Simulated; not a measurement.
# YbS: the effect of functional

YbS:

```
Yb S
1.0
     0.00000    2.85730    2.85730
     2.85730    0.00000    2.85730
     2.85730    2.85730    0.00000
Yb S
1 1
Direct
  0.50000 0.50000 0.50000
  0.00000 0.00000 0.00000
```

The cell isn't the ideal one: volume scaled by 1.02.

Alike in all runs:

```yaml
Program: an electronic-structure code
Task: single point
Potentials_or_basis: all-electron LAPW, scalar-relativistic
Basis_error_allowed: 0.001 eV/atom
k_mesh: 8 × 8 × 8
Occupations: fermi-dirac, width 0.05 eV
Spin: collinear spin, ferromagnetic start
Starting_moments: "[1.0, 0.0] μB"
```

```tsv
functional	cutoff	pressure (GPa)
LDA	227 eV (chosen from the basis error)	-9.4
PBEsol	226 eV (chosen from the basis error)	-7.0
r2SCAN	226 eV (chosen from the basis error)	?
```

Question: What does the run with functional r2SCAN give?

Answer: Pressure -4.7 GPa.

Caveats: an open f shell can end in a state above the lowest; the starting moments weren't kept.

Runs at the PBE level aren't shown here.

Wall-clock times with 2 atoms in the input: LDA single point, 19 s; PBEsol single point, 19 s; r2SCAN single point, 28 s. They ran on 2 threads of Intel Xeon Platinum 8375C (Ice Lake). Each time covers all that its run computed. The hosts were shared, so the times are rough. The program was a development build.
